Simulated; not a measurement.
# VRu: the effect of fixed moment

The system is VRu.

```
Ru V
1.0
     2.99000    0.00000    0.00000
     0.00000    2.99000    0.00000
     0.00000    0.00000    2.99000
Ru V
1 1
Cartesian
  0.0000 0.0000 0.0000
  1.4950 1.4950 1.4950
```

Alike in all runs:

| Property | Result |
| --- | --- |
| Program | unnamed code |
| Task | single point |
| Functional | PBE |
| Potentials or basis | built-in PAW |
| Cutoff | 420 eV (not typed: the program's choice for these potentials) |
| k mesh | 8 × 8 × 8 |
| Occupations | fermi-dirac, width 0.05 eV |

| fixed moment | spin | starting moments | energy over the lowest run (meV/atom) | pressure (GPa) |
| --- | --- | --- | --- | --- |
| 0 | collinear spin, program default start | - | 0.0 | 3.9 |
| 0.8 | collinear spin, ferromagnetic start | [0.2666666667, 0.5333333333] μB | 3.0 | 5.2 |
| 1.5 | collinear spin, ferromagnetic start | [0.5, 1.0] μB | 122.5 | 8.4 |
| 2.2 | collinear spin, ferromagnetic start | [0.7333333333, 1.4666666667] μB | 372.1 | 12.7 |
| 3 | collinear spin, ferromagnetic start | [1.0, 2.0] μB | 736.2 | 19.7 |
| 3.8 | collinear spin, ferromagnetic start | [1.2666666667, 2.5333333333] μB | 1154.6 | 28.1 |
| 4.5 | collinear spin, ferromagnetic start | [1.5, 3.0] μB | ? | ? |
| 6 | collinear spin, ferromagnetic start | [2.0, 4.0] μB | 2718.8 | 61.4 |

Q: What does the run with fixed moment 4.5 give?

A: Energy over the lowest run 1562.7 meV/atom; pressure 37.1 GPa.

Worked out: A parabola through the other rows of the energy over the lowest run, of slope 676 meV/atom per unit of fixed moment there, gives 1560.5 meV/atom, against the run's 1562.7. A parabola through the other rows of the pressure, of slope 14 GPa per unit of fixed moment there, gives 37.2 GPa, against the run's 37.1.

Caveats: the total moment is fixed, so each spin has its own Fermi level; the thresholds are loose for stress; the pressure on the cell as given is tens of GPa (some runs).

Cost: 8 timed runs behind this (PBE single point; inputs of 2 atoms) needed 0.84 to 1.7 s of wall time each (median 1.5 s), on 2 threads of Arm Neoverse V1. Launch command: `dft run input.yaml --threads 2 --pin off --max-ram 5632MiB --backend cpu --events-out ev --progress --plain --runs-dir out`. The hosts were shared with other jobs. The program was a development build.
